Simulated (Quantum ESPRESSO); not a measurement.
The system is HfS2.

```xyz
3
Lattice="3.6397 0.0000 0.0000 -1.8198 3.1520 0.0000 0.0000 0.0000 6.0556" Properties=species:S:1:pos:R:3 pbc="T T T"
Hf    0.0000    0.0000    0.0000
S     0.0000    2.1014    1.4294
S     1.8198    1.0507    4.6262
```

The cell is a database's computed one.

* Program: Quantum ESPRESSO 7.5
* Task: phonons
* Functional: BLYP
* Potentials or basis: PseudoDojo 0.4.1 SR PBE standard
* Cutoff: 789 eV
* Density cutoff: 3157 eV
* k mesh: 6 × 6 × 4, shifted
* Occupations: fermi-dirac, width 0.05 eV
* Spin: no spin polarisation
* Mixing beta: 0.5
* Most SCF iterations: 120
* SCF threshold: 6e-10 Ry

The cell and the atoms were relaxed first, to 27.64 Å³/atom (a = 3.727 Å, b = 3.727 Å, c = 6.892 Å, α = 90.00°, β = 90.00°, γ = 120.00°), and the response was taken there.

The first run showed a gap, so the response started from a second, tighter run with fixed occupations.

**Question.** Which optical modes does the crystal have at the zone centre, and which show in infrared and Raman spectra?

**Answer.** The optical modes are Eu + Eg + A2u + A1g. Infrared active: Eu + A2u. Raman active: Eg + A1g.

Optical modes at Γ, degenerate ones joined, polar ones without the macroscopic field:
| cm⁻¹ | components | symmetry | active in | IR intensity, summed ((D/Å)²/amu) |
| --- | --- | --- | --- | --- |
| 117 | 2 | Eu | IR | 51.24 |
| 243 | 2 | Eg | Raman | 0.00 |
| 288 | 1 | A2u | IR | 0.90 |
| 306 | 1 | A1g | Raman | 0.00 |

Caveat: the potentials were made for another functional, which shifts forces and pressure; the volume moved by over 15 % at a fixed basis, so the end points are rough; the layers were relaxed without a dispersion term, so their spacing and the soft interlayer modes are unreliable; this functional lacks dispersion, which binds the layers, so the pressure and a relaxed spacing across them are unreliable, and here the layers came unbound.

The BLYP phonon run behind this took 16 min on one thread of Arm Neoverse V2. The host was shared with other jobs.
